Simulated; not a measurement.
Crystal: I.

```
I
1.0
     3.63503   -2.39502    0.00000
     3.63503    2.39502    0.00000
     0.00000    0.00000    9.79344
I
4
Direct
  0.64930 0.35070 0.38440
  0.14930 0.85070 0.11560
  0.35070 0.64930 0.61560
  0.85070 0.14930 0.88440
```

- Program: an electronic-structure code
- Task: relaxation of cell and atoms
- Functional: PBEsol
- Dispersion: D3(BJ)-ATM
- Potentials or basis: built-in PAW
- Cutoff: 420 eV (not typed: the program's choice for these potentials)
- k mesh: 7 × 7 × 3
- Occupations: fermi-dirac, width 0.05 eV
- Spin: no spin polarisation

At the start: volume 42.63 Å³/atom.

Task: Where does the relaxation end?

Result: It ends after 8 steps and the volume is 35.99 Å³/atom (-15.6 %); space group Cmce (No. 64, to 0.05 Å).

The path:
| step | energy change (eV) | largest force (eV/Å) | volume (Å³) |
| --- | --- | --- | --- |
| 1 | 0.0000 | 0.7588 | 170.52 |
| 2 | -0.2213 | 0.3049 | 153.51 |
| 3 | -0.3215 | 0.1073 | 145.67 |
| 4 | -0.3282 | 0.0177 | 141.84 |
| 5 | -0.3319 | 0.0235 | 144.30 |
| 6 | -0.3323 | 0.0831 | 144.38 |
| 7 | -0.3343 | 0.0088 | 143.95 |
| 8 | -0.3308 | 0.0088 | 143.95 |

Final structure:
```xyz
4
Lattice="3.5057 -2.1606 0.0000 3.5057 2.1606 0.0000 0.0000 0.0000 9.5021" Properties=species:S:1:pos:R:3 pbc="T T T"
I     3.5057   -0.7787    3.5819
I     3.5057    1.3819    1.1692
I     3.5057    0.7787    5.9202
I     3.5057   -1.3819    8.3330
```

Caveat: the volume moved by over 15 %; the plane-wave basis is chosen anew once the cell has moved, so the energies of steps on either side of that aren't comparable; the PAW data sets come from PBE, with cores solved anew for the run's functional, which leaves a small shift of forces and pressure.

Time and hardware: the run behind this (4 atoms in its input) took 54 s on 2 threads of Arm Neoverse V2, with a peak memory of 0.51 GiB. Launch command: `dft run input.yaml --threads 2 --pin off --max-ram 5632MiB --backend cpu --events-out ev --progress --plain --runs-dir out`. The host was shared with other jobs. The program was a development build.
